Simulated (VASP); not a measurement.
# AlAs: relaxation of the cell

AlAs, F-43m (no. 216), 2 atoms in the cell. LAK; PAW potentials As_GW, Al_GW (PBE set).

What the run is for: choice of potentials; Relaxation passes: 2.

## Input

INCAR.step1:
```
ALGO = Normal
EDIFF = 1E-7
EDIFFG = -0.005
EFERMI = MIDGAP
ENCUT = 550
GGA_COMPAT = F
IBRION = 2
ISIF = 3
ISMEAR = 0
LASPH = T
LCHARG = F
LMIXTAU = T
LREAL = F
LWAVE = F
METAGGA = LAK
NELM = 120
NELMIN = 4
NSW = 60
PREC = Accurate
SIGMA = 0.03
```

INCAR.step3, as INCAR.step1 but for:
```
- EDIFFG = -0.005
- IBRION = 2
- ISIF = 3
- NELMIN = 4
- NSW = 60
+ ISIF = 2
```

KPOINTS:
```
k-points
0
Gamma
  7 7 7
```

POSCAR.step1:
```
AlAs
1.0
    0.0000000000      2.8304000000      2.8304000000
    2.8304000000      0.0000000000      2.8304000000
    2.8304000000      2.8304000000      0.0000000000
As Al
1 1
Direct
    0.7500000000      0.7500000000      0.7500000000
    0.0000000000      0.0000000000      0.0000000000
```

Commands (each step's output is kept before the next begins):
```
cat potpaw_PBE.64/As_GW/POTCAR potpaw_PBE.64/Al_GW/POTCAR > POTCAR
cp INCAR.step1 INCAR
cp POSCAR.step1 POSCAR
mpirun -np 1 vasp_std > vasp.out
cp CONTCAR POSCAR
mpirun -np 1 vasp_std > vasp.out
cp CONTCAR POSCAR
cp INCAR.step3 INCAR
mpirun -np 1 vasp_std > vasp.out
```

## Result

- Volume (A^3): 47.020
- Pressure left (GPa): 0.01
- Ionic steps: 4
- SCF steps in all: 91

Ionic steps (each pass sets up its plane waves anew for its first cell):

| Pass | Step | Energy (eV) | Volume (A^3/atom) | Pressure (GPa) | SCF steps |
|---|---|---|---|---|---|
| 1 | 1 | 9.10644 | 22.6748 | 2.87 | 24 |
| 1 | 2 | 9.09714 | 24.0359 | -1.54 | 12 |
| 1 | 3 | 9.09196 | 23.5100 | 0.01 | 13 |
| 2 | 4 | 9.09187 | 23.5100 | 0.01 | 21 |

The volume after each pass is 23.5100, 23.5100 A^3/atom.

VASP 6.6.1 took 210 s on 1 core (AMD EPYC 9R45 (Zen 5)), a shared host.
